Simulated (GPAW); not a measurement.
# BaF2 (Frankdicksonite) (Fm-3m) in GPAW: notebook, part 2 of 2

GPAW 26.7.0. Earlier steps stand in the parts before.

### 3 Band structure, C09-vdW, spin-orbit coupling, no magnetisation

Contents of run.py:

```python
import numpy as np
import spglib
from ase import Atoms
from ase.dft.bandgap import bandgap
from ase.io import read, write
from gpaw import GPAW, PW
from gpaw.spinorbit import soc_eigenstates

atoms = read('BaF2.cif')
cell, positions, numbers = spglib.find_primitive(
    (atoms.cell[:], atoms.get_scaled_positions(), atoms.numbers), symprec=1e-4)
atoms = Atoms(numbers, cell=cell, scaled_positions=positions, pbc=True)

calc = GPAW(mode=PW(800),
            xc={'name': 'C09-vdW', 'backend': 'libvdwxc'},
            kpts={'size': (6, 6, 6), 'gamma': True},
            occupations={'name': 'fermi-dirac', 'width': 0.05},
            nbands=22,
            convergence={'density': 1e-05, 'energy': 1e-05},
            maxiter=150,
            txt='gpaw.txt')
atoms.calc = calc
energy = atoms.get_potential_energy()
forces = atoms.get_forces()
calc.write('gs.gpw')
write('result.traj', atoms)
print(f'Energy: {energy:.6f} eV')
print('Forces (eV/A):')
print(forces.round(4))
print('Fermi level:', round(calc.get_fermi_level(), 4), 'eV')
print(f'Gap: {bandgap(calc)[0]:.4f} eV, direct: {bandgap(calc, direct=True)[0]:.4f} eV')

path = atoms.cell.bandpath('GXWKGLUWLK,UX', npoints=60, eps=1e-4)
bs_calc = calc.fixed_density(kpts=path, symmetry='off', nbands=35,
                             convergence={'bands': 'CBM+6.0', 'eigenstates': 1e-6}, txt='bands.txt')
bs = bs_calc.band_structure()
bs.write('bs.json')
print(f'Gap on the path: {bandgap(bs_calc)[0]:.4f} eV')

soc = soc_eigenstates(bs_calc, theta=90, phi=0)
np.savetxt('soc_bands.dat', soc.eigenvalues(), fmt='%.4f')
mesh = soc_eigenstates('gs.gpw', theta=90, phi=0)
np.savetxt('soc_mesh.dat', mesh.eigenvalues(), fmt='%.4f')
print('Fermi level with spin-orbit coupling:', round(mesh.fermi_level, 4), 'eV')
```

Contents of BaF2.cif:

```cif
data_BaF2
_cell_length_a 6.20010000
_cell_length_b 6.20010000
_cell_length_c 6.20010000
_cell_angle_alpha 90.00000000
_cell_angle_beta 90.00000000
_cell_angle_gamma 90.00000000
_space_group_name_H-M_alt 'Fm-3m'
_space_group_name_Hall '-F 4 2 3'
_space_group_IT_number 225
loop_
_space_group_symop_operation_xyz
'x,y,z'
'-x,-y,-z'
'-y,x,z'
'y,-x,-z'
'-x,-y,z'
'x,y,-z'
'y,-x,z'
'-y,x,-z'
'x,-y,-z'
'-x,y,z'
'-y,-x,-z'
'y,x,z'
'-x,y,-z'
'x,-y,z'
'y,x,-z'
'-y,-x,z'
'z,x,y'
'-z,-x,-y'
'z,-y,x'
'-z,y,-x'
'z,-x,-y'
'-z,x,y'
'z,y,-x'
'-z,-y,x'
'-z,x,-y'
'z,-x,y'
'-z,-y,-x'
'z,y,x'
'-z,-x,y'
'z,x,-y'
'-z,y,x'
'z,-y,-x'
'y,z,x'
'-y,-z,-x'
'x,z,-y'
'-x,-z,y'
'-y,z,-x'
'y,-z,x'
'-x,z,y'
'x,-z,-y'
'-y,-z,x'
'y,z,-x'
'-x,-z,-y'
'x,z,y'
'y,-z,-x'
'-y,z,x'
'x,-z,y'
'-x,z,-y'
'x,y+1/2,z+1/2'
'-x,-y+1/2,-z+1/2'
'-y,x+1/2,z+1/2'
[... 62 lines left out ...]
'-z+1/2,-x,-y+1/2'
'z+1/2,-y,x+1/2'
'-z+1/2,y,-x+1/2'
'z+1/2,-x,-y+1/2'
'-z+1/2,x,y+1/2'
'z+1/2,y,-x+1/2'
'-z+1/2,-y,x+1/2'
'-z+1/2,x,-y+1/2'
'z+1/2,-x,y+1/2'
'-z+1/2,-y,-x+1/2'
'z+1/2,y,x+1/2'
'-z+1/2,-x,y+1/2'
'z+1/2,x,-y+1/2'
'-z+1/2,y,x+1/2'
'z+1/2,-y,-x+1/2'
'y+1/2,z,x+1/2'
'-y+1/2,-z,-x+1/2'
'x+1/2,z,-y+1/2'
'-x+1/2,-z,y+1/2'
'-y+1/2,z,-x+1/2'
'y+1/2,-z,x+1/2'
'-x+1/2,z,y+1/2'
'x+1/2,-z,-y+1/2'
'-y+1/2,-z,x+1/2'
'y+1/2,z,-x+1/2'
'-x+1/2,-z,-y+1/2'
'x+1/2,z,y+1/2'
'y+1/2,-z,-x+1/2'
'-y+1/2,z,x+1/2'
'x+1/2,-z,y+1/2'
'-x+1/2,z,-y+1/2'
'x+1/2,y+1/2,z'
'-x+1/2,-y+1/2,-z'
'-y+1/2,x+1/2,z'
'y+1/2,-x+1/2,-z'
'-x+1/2,-y+1/2,z'
'x+1/2,y+1/2,-z'
'y+1/2,-x+1/2,z'
'-y+1/2,x+1/2,-z'
'x+1/2,-y+1/2,-z'
'-x+1/2,y+1/2,z'
'-y+1/2,-x+1/2,-z'
'y+1/2,x+1/2,z'
'-x+1/2,y+1/2,-z'
'x+1/2,-y+1/2,z'
'y+1/2,x+1/2,-z'
'-y+1/2,-x+1/2,z'
'z+1/2,x+1/2,y'
'-z+1/2,-x+1/2,-y'
'z+1/2,-y+1/2,x'
'-z+1/2,y+1/2,-x'
'z+1/2,-x+1/2,-y'
'-z+1/2,x+1/2,y'
'z+1/2,y+1/2,-x'
'-z+1/2,-y+1/2,x'
'-z+1/2,x+1/2,-y'
'z+1/2,-x+1/2,y'
'-z+1/2,-y+1/2,-x'
'z+1/2,y+1/2,x'
'-z+1/2,-x+1/2,y'
'z+1/2,x+1/2,-y'
'-z+1/2,y+1/2,x'
'z+1/2,-y+1/2,-x'
'y+1/2,z+1/2,x'
'-y+1/2,-z+1/2,-x'
'x+1/2,z+1/2,-y'
'-x+1/2,-z+1/2,y'
'-y+1/2,z+1/2,-x'
'y+1/2,-z+1/2,x'
'-x+1/2,z+1/2,y'
'x+1/2,-z+1/2,-y'
'-y+1/2,-z+1/2,x'
'y+1/2,z+1/2,-x'
'-x+1/2,-z+1/2,-y'
'x+1/2,z+1/2,y'
'y+1/2,-z+1/2,-x'
'-y+1/2,z+1/2,x'
'x+1/2,-z+1/2,y'
'-x+1/2,z+1/2,-y'
loop_
_atom_site_label
_atom_site_type_symbol
_atom_site_symmetry_multiplicity
_atom_site_Wyckoff_symbol
_atom_site_fract_x
_atom_site_fract_y
_atom_site_fract_z
_atom_site_occupancy
Ba1 Ba 4 a 0.0000000000 0.0000000000 0.0000000000 1
F1 F 8 c 0.2500000000 0.2500000000 0.7500000000 1
```

Potentials or basis: GPAW PAW data sets (gpaw-data 1.2.1), pw.

On the command line:

```console
> OMP_NUM_THREADS=1 python run.py
```

gpaw.txt:

```text
__  _  _
 | _ |_)|_||  |
 |__||  | ||/\| - 26.7.0

Input parameters:
  mode=PW(ecut=800.0),
  convergence={'density': 1e-05, 'energy': 1e-05},
  kpts=MonkhorstPack(size=(6, 6, 6), gamma=True),
  maxiter=150,
  nbands=22,
  occupations=Occupations(name='fermi-dirac', width=0.05),
  xc=XC(name='C09-vdW', backend='libvdwxc')

Diagonalizing LCAO Hamiltonian
Converting LCAO to pw mode

                     F

            F

       Ba

Atoms  # Å, Bohr magnetons
|   | symbol |        x |        y |        z |    initial magnetic moments |
|---|--------|----------|----------|----------|-----------------------------|
| 0 |     Ba | 0.000000 | 0.000000 | 0.000000 | ( 0.0000,  0.0000,  0.0000) |
| 1 |      F | 4.650075 | 4.650075 | 4.650075 | ( 0.0000,  0.0000,  0.0000) |
| 2 |      F | 1.550025 | 1.550025 | 1.550025 | ( 0.0000,  0.0000,  0.0000) |

Unit cell  # Å
| periodic |        x |        y |        z |  lengths |    angles |
|----------|----------|----------|----------|----------|-----------|
|      yes | 0.000000 | 3.100050 | 3.100050 | 4.384133 | 60.000000 |
|      yes | 3.100050 | 0.000000 | 3.100050 | 4.384133 | 60.000000 |
|      yes | 3.100050 | 3.100050 | 0.000000 | 4.384133 | 60.000000 |

Number of symmetries: 48
Symmetry operations  # r_c * U_cc + t_c -> r_c
|    | kind |            matrix            |
|----|------|------------------------------|
|  0 |  σ   |  1, 0, 0,  1, 0,-1,  1,-1, 0 |
|  1 |  C2  |  1, 0, 0,  1,-1, 0,  1, 0,-1 |
|  2 |  E   |  1, 0, 0,  0, 1, 0,  0, 0, 1 |
|  3 |  σ   |  1, 0, 0,  0, 0, 1,  0, 1, 0 |
[... 175 lines left out ...]
convergence criteria:
- Maximum integral of absolute [dens]ity change: 1e-05 electrons / valence electron
- Maximum [total energy] change in last 3 cyles: 1e-05 eV / valence electron
- Maximum integral of absolute [eigenst]ate change: 4e-08 eV^2 / valence electron
maximum number of iterations: 150

SCF iterations
|iter     | |      energy | eigst |  dens |
|---------|-|-------------|-------|-------|
|iter:   1| |   56.575584 | -0.21 |       |
|iter:   2| |   56.803541 | -2.09 | -1.12 |
|iter:   3| |   57.440350 | -0.74 | -1.17 |
|iter:   4| |   57.447497 | -2.26 | -1.54 |
|iter:   5| |   57.437892 | -3.31 | -1.87 |
|iter:   6| |   57.437629 | -5.06 | -2.78 |
|iter:   7| |   57.437585 | -5.68 | -3.31 |
|iter:   8| |   57.437582c| -7.07 | -3.92 |
|iter:   9| |   57.437582c| -7.99c| -4.92 |
|iter:  10| |   57.437582c| -8.21c| -5.33c|

Converged in 10 steps
Energy contributions relative to reference atoms: (reference = -226706.004082)

Energy contributions:
  Kinetic:          18.950434
  Coulomb:         -18.113428
  Zero:              0.103290
  External:          0.000000
  Xc:               56.497286
  Entropy:          -0.000000
  Spinorbit:         0.000000
  ----------------------------
  Free energy:      57.437582
  Extrapolated:     57.437582

dipole moment: (-37.501469, -37.501469, -37.501469)  # |e|*Ang

Fermi level: 3.926
Eigenvalues  # (at kpt = [0.000, 0.000, 0.000])
| band index |      eig [eV] | occ [0-2] |
|------------|---------------|-----------|
|          0 |       -21.238 |     2.000 |
|        ... |               |           |
|          4 |        -6.155 |     2.000 |
|          5 |        -6.155 |     2.000 |
|          6 |         0.180 |     2.000 |
|          7 |         0.180 |     2.000 |
|          8 |         0.180 |     2.000 |
|          9 |         1.591 |     2.000 |
[... 8 lines left out ...]
|         18 |        16.830 |     0.000 |
|         19 |        16.830 |     0.000 |
|        ... |               |           |
|         21 |        21.700 |     0.000 |

Gap: 6.671 eV
Transition (v -> c):
  (s=0, k=3, n=11, [0.33, 0.17, 0.17]) -> (s=0, k=0, n=12, [0.00, 0.00, 0.00])
Direct/indirect transitions are different
Direct gap: 6.742 eV
Transition at: (s=0, k=0, n=11, [0.00, 0.00, 0.00])

Forces  # eV/Ang
|        x |        y |        z |
|----------|----------|----------|
|  0.00000 | -0.00000 |  0.00000 |  # Ba   0
| -0.00000 |  0.00000 |  0.00000 |  # F    1
|  0.00000 |  0.00000 | -0.00000 |  # F    2

# Writing to gs.gpw (mode='')
```

stdout:

```text
Energy: 57.437582 eV
Forces (eV/A):
[[ 0. -0.  0.]
 [-0.  0.  0.]
 [ 0.  0. -0.]]
Fermi level: 3.926 eV
Gap: 6.6708 eV, direct: 6.7423 eV
Gap on the path: 6.6511 eV
Fermi level with spin-orbit coupling: 5.0094 eV
```

bands.txt:

```text
Diagonalizing LCAO Hamiltonian
Converting LCAO to pw mode
convergence criteria:
- Maximum integral of absolute [eigenst]ate change: 1e-06 eV^2 / valence electron
maximum number of iterations: 150

SCF iterations
|iter     | |      energy | eigst |  dens |
[... 66 lines left out ...]
         [0.42857143, 0.42857143, 0.64285714],
         [0.41071429, 0.41071429, 0.67857143],
         [0.39285714, 0.39285714, 0.71428571],
         [0.375     , 0.375     , 0.75      ],
         [0.625     , 0.25      , 0.625     ],
         [0.59375   , 0.1875    , 0.59375   ],
         [0.5625    , 0.125     , 0.5625    ],
         [0.53125   , 0.0625    , 0.53125   ],
         [0.5       , 0.        , 0.5       ]])),
  maxiter=150,
  nbands=35,
  occupations=Occupations(name='fermi-dirac', width=0.05),
  symmetry=Symmetry(point_group=False, time_reversal=False),
  xc=XC(name='C09-vdW', backend='libvdwxc')
```

What came out:

| Property | Result |
| --- | --- |
| Free energy | 57.4376 eV |
| Band gap on the k mesh | 6.65 eV, indirect (least direct gap 6.69 eV) |
| Band gap along the path | 6.63 eV, indirect (least direct gap 6.69 eV) |

Levels at the corners of the path, in eV from the valence-band top:
```
point  band 20  band 21  band 22  band 23  band 24  band 25  band 26  band 27  band 28  band 29
    Γ    -0.20    -0.06    -0.06    -0.06    -0.06     6.63     6.63     9.16     9.16     9.16
    X    -0.36    -0.25    -0.25    -0.16    -0.16     7.13     7.13     9.01     9.01    10.66
    W    -0.32    -0.32    -0.32    -0.21    -0.21     7.43     7.43     9.71     9.71     9.87
    K    -0.35    -0.22    -0.22    -0.18    -0.18     7.41     7.41     9.36     9.36     9.89
    Γ    -0.20    -0.06    -0.06    -0.06    -0.06     6.63     6.63     9.16     9.16     9.16
    L    -0.41    -0.24    -0.24    -0.10    -0.10     9.05     9.05     9.12     9.12     9.17
    U    -0.35    -0.22    -0.22    -0.18    -0.18     7.41     7.41     9.36     9.36     9.89
    W    -0.32    -0.32    -0.32    -0.21    -0.21     7.43     7.43     9.71     9.71     9.87
    L    -0.41    -0.24    -0.24    -0.10    -0.10     9.05     9.05     9.12     9.12     9.17
    K    -0.35    -0.22    -0.22    -0.18    -0.18     7.41     7.41     9.36     9.36     9.89
    U    -0.35    -0.22    -0.22    -0.18    -0.18     7.41     7.41     9.36     9.36     9.89
    X    -0.36    -0.25    -0.25    -0.16    -0.16     7.13     7.13     9.01     9.01    10.66
```

Caveat: spin-orbit coupling was added after a scalar SCF, so levels and gaps hold it while energy, forces, pressure and moments don't; this program's spin-orbit splittings come out too wide for heavy elements; the PAW data sets were made with another functional, which shifts forces and pressure a little.

### 4 Equation of state, PBE+D4

Contents of run.py:

```python
from ase import Atoms
from ase.calculators.mixing import SumCalculator
from ase.eos import EquationOfState
from ase.io import Trajectory
from ase.units import GPa
from dftd4.ase import DFTD4
from gpaw import GPAW, PW

atoms = Atoms(['Ba', 'F', 'F'],
              cell=[[0.0, 3.10005, 3.10005],
                    [3.10005, 0.0, 3.10005],
                    [3.10005, 3.10005, 0.0]],
              scaled_positions=[[0.0, 0.0, 0.0],
                                [0.75, 0.75, 0.75],
                                [0.25, 0.25, 0.25]],
              pbc=True)

traj = Trajectory('eos.traj', 'w')
volumes, energies = [], []
for x in [0.94, 0.96, 0.98, 1.0, 1.02, 1.04, 1.06]:
    a = atoms.copy()
    a.set_cell(atoms.cell * x**(1 / 3), scale_atoms=True)
    calc = GPAW(mode=PW(800),
                xc='PBE',
                kpts={'size': (6, 6, 6), 'gamma': True},
                occupations={'name': 'fermi-dirac', 'width': 0.05},
                nbands=22,
                convergence={'density': 1e-05, 'energy': 1e-05},
                maxiter=150,
                txt=f'eos-{x:.2f}.txt')
    a.calc = SumCalculator([calc, DFTD4(method='pbe')])
    energies.append(a.get_potential_energy())
    volumes.append(a.get_volume())
    p = -a.get_stress()[:3].mean() / GPa
    calc.write(f'eos-{x:.2f}.gpw')
    traj.write(a)
    print(f'{x:.2f} {volumes[-1]:10.4f} A^3 {energies[-1]:14.6f} eV {p:9.3f} GPa', flush=True)

v0, e0, B = EquationOfState(volumes, energies, eos='birchmurnaghan').fit()
print(f'V0 = {v0:.4f} A^3, E0 = {e0:.6f} eV, B0 = {B / GPa:.2f} GPa')
```

On the command line:

```console
> OMP_NUM_THREADS=1 python run.py
```

Hardware: 1 thread of Arm Neoverse V2, shared host.

It converged, with:

```
Equilibrium volume                      : 20.26 Å³/atom
Bulk modulus                            : 55 GPa
Pressure derivative of the bulk modulus : 5.5 (rough: it moves with the points fitted)
```

Energy against volume, from the lowest point:
| volume (Å³/atom) | energy (meV/atom) |
| --- | --- |
| 18.670 | 25.36 |
| 19.067 | 13.69 |
| 19.464 | 5.72 |
| 19.862 | 1.38 |
| 20.259 | 0.00 |
| 20.656 | 1.20 |
| 21.053 | 4.81 |

### 5 Equation of state, PBE

Contents of run.py:

```python
from ase.eos import EquationOfState
from ase.io import Trajectory, read
from ase.units import GPa
from gpaw import GPAW, PW

atoms = read('BaF2.xyz')

traj = Trajectory('eos.traj', 'w')
volumes, energies = [], []
for x in [0.94, 0.96, 0.98, 1.0, 1.02, 1.04, 1.06]:
    a = atoms.copy()
    a.set_cell(atoms.cell * x**(1 / 3), scale_atoms=True)
    calc = GPAW(mode=PW(800),
                xc='PBE',
                kpts={'size': (6, 6, 6), 'gamma': True},
                occupations={'name': 'fermi-dirac', 'width': 0.05},
                setups={'F': 'v2'},
                nbands=-10,
                convergence={'density': 1e-05, 'energy': 1e-05},
                maxiter=150,
                txt=f'eos-{x:.2f}.txt')
    a.calc = calc
    energies.append(a.get_potential_energy(force_consistent=True))
    volumes.append(a.get_volume())
    p = -a.get_stress()[:3].mean() / GPa
    calc.write(f'eos-{x:.2f}.gpw')
    traj.write(a)
    print(f'{x:.2f} {volumes[-1]:10.4f} A^3 {energies[-1]:14.6f} eV {p:9.3f} GPa', flush=True)

v0, e0, B = EquationOfState(volumes, energies, eos='birchmurnaghan').fit()
print(f'V0 = {v0:.4f} A^3, E0 = {e0:.6f} eV, B0 = {B / GPa:.2f} GPa')
```

Contents of BaF2.xyz:

```xyz
3
Lattice="0.0000000000 3.1000500000 3.1000500000 3.1000500000 0.0000000000 3.1000500000 3.1000500000 3.1000500000 0.0000000000" Properties=species:S:1:pos:R:3 pbc="T T T"
Ba     0.0000000000      0.0000000000      0.0000000000
F      4.6500750000      4.6500750000      4.6500750000
F      1.5500250000      1.5500250000      1.5500250000
```

Potentials or basis: GPAW PAW data sets (gpaw-data 1.2.1), newer versions, pw.

On the command line:

```console
> OMP_NUM_THREADS=1 python run.py
```

The program printed:

```text
__  _  _
 | _ |_)|_||  |
 |__||  | ||/\| - 26.7.0

Input parameters:
  mode=PW(ecut=800.0),
  convergence={'density': 1e-05, 'energy': 1e-05},
  kpts=MonkhorstPack(size=(6, 6, 6), gamma=True),
  maxiter=150,
  nbands=-10,
  occupations=Occupations(name='fermi-dirac', width=0.05),
  setups={'F': 'v2'},
  xc=XC(name='PBE')

Diagonalizing LCAO Hamiltonian
Converting LCAO to pw mode

                     F

            F

       Ba

Atoms  # Å, Bohr magnetons
|   | symbol |        x |        y |        z |    initial magnetic moments |
|---|--------|----------|----------|----------|-----------------------------|
| 0 |     Ba | 0.000000 | 0.000000 | 0.000000 | ( 0.0000,  0.0000,  0.0000) |
| 1 |      F | 4.555149 | 4.555149 | 4.555149 | ( 0.0000,  0.0000,  0.0000) |
| 2 |      F | 1.518383 | 1.518383 | 1.518383 | ( 0.0000,  0.0000,  0.0000) |

Unit cell  # Å
[... 201 lines left out ...]
|iter:   9| |  -16.939458c| -7.64c| -4.76 |
|iter:  10| |  -16.939458c| -8.08c| -5.32c|

Converged in 10 steps
Energy contributions relative to reference atoms: (reference = -226706.165467)

Energy contributions:
  Kinetic:          23.632942
  Coulomb:         -20.981229
  Zero:             -0.188155
  External:          0.000000
  Xc:              -19.403015
  Entropy:          -0.000000
  Spinorbit:         0.000000
  ----------------------------
  Free energy:     -16.939458
  Extrapolated:    -16.939458

dipole moment: (-36.746689, -36.746689, -36.746689)  # |e|*Ang

Fermi level: 4.689
Eigenvalues  # (at kpt = [0.000, 0.000, 0.000])
| band index |      eig [eV] | occ [0-2] |
|------------|---------------|-----------|
|          0 |       -20.578 |     2.000 |
|        ... |               |           |
|          4 |        -5.330 |     2.000 |
|          5 |        -5.330 |     2.000 |
|          6 |         0.654 |     2.000 |
|          7 |         0.654 |     2.000 |
|          8 |         0.654 |     2.000 |
|          9 |         2.226 |     2.000 |
[... 8 lines left out ...]
|         18 |        18.075 |     0.000 |
|         19 |        18.075 |     0.000 |
|        ... |               |           |
|         21 |        23.313 |     0.000 |

Gap: 7.081 eV
Transition (v -> c):
  (s=0, k=3, n=11, [0.33, 0.17, 0.17]) -> (s=0, k=0, n=12, [0.00, 0.00, 0.00])
Direct/indirect transitions are different
Direct gap: 7.175 eV
Transition at: (s=0, k=0, n=11, [0.00, 0.00, 0.00])

Stress tensor  # eV/Ang^3
|         x |         y |         z |
|-----------|-----------|-----------|
| -0.038369 |  0.000000 |  0.000000 |
|  0.000000 | -0.038369 |  0.000000 |
|  0.000000 |  0.000000 | -0.038369 |

# Writing to eos-0.94.gpw (mode='')
```

Results:

* Equilibrium volume: 20.58 Å³/atom
* Bulk modulus: 53 GPa
* Pressure derivative of the bulk modulus: 5.0

Energy against volume, from the lowest point:
```
volume (Å³/atom)  energy (meV/atom)
          18.670              35.61
          19.067              21.45
          19.464              11.16
          19.862               4.47
          20.259               0.86
          20.656               0.00
          21.053               1.65
```

### 6 The runs side by side

```tsv
task	level	potentials or basis	spin	older calculator (legacy_gpaw)	band path	band points	spin axis theta (degrees)	spin axis phi (degrees)	V0 of scaled cells (Å³/atom)	B0 (GPa)
equation of state	optB88-vdW	GPAW PAW data sets (gpaw-data 1.2.1), pw	off	yes	-	-	-	-	20.08	58
band structure	C09-vdW	GPAW PAW data sets (gpaw-data 1.2.1), pw	SOC, no magnetisation	-	GXWKGLUWLK,UX	60	90	0	-	-
equation of state	PBE+D4	GPAW PAW data sets (gpaw-data 1.2.1), pw	off	-	-	-	-	-	20.26	55
equation of state	PBE	GPAW PAW data sets (gpaw-data 1.2.1), newer versions, pw	off	-	-	-	-	-	20.58	53
```

Alike in all rows: cell as given; k mesh 6 × 6 × 6; cutoff (eV) 800; smearing fermi-dirac 0.05 eV.

Caveats: the PAW data sets were made with another functional, which shifts forces and pressure a little (some runs); spin-orbit coupling was added after a scalar SCF, so levels and gaps hold it while energy, forces, pressure and moments don't (some runs); this program's spin-orbit splittings come out too wide for heavy elements (some runs).

Total energies depend on the potentials used, so only differences within one code and one set of settings carry meaning.
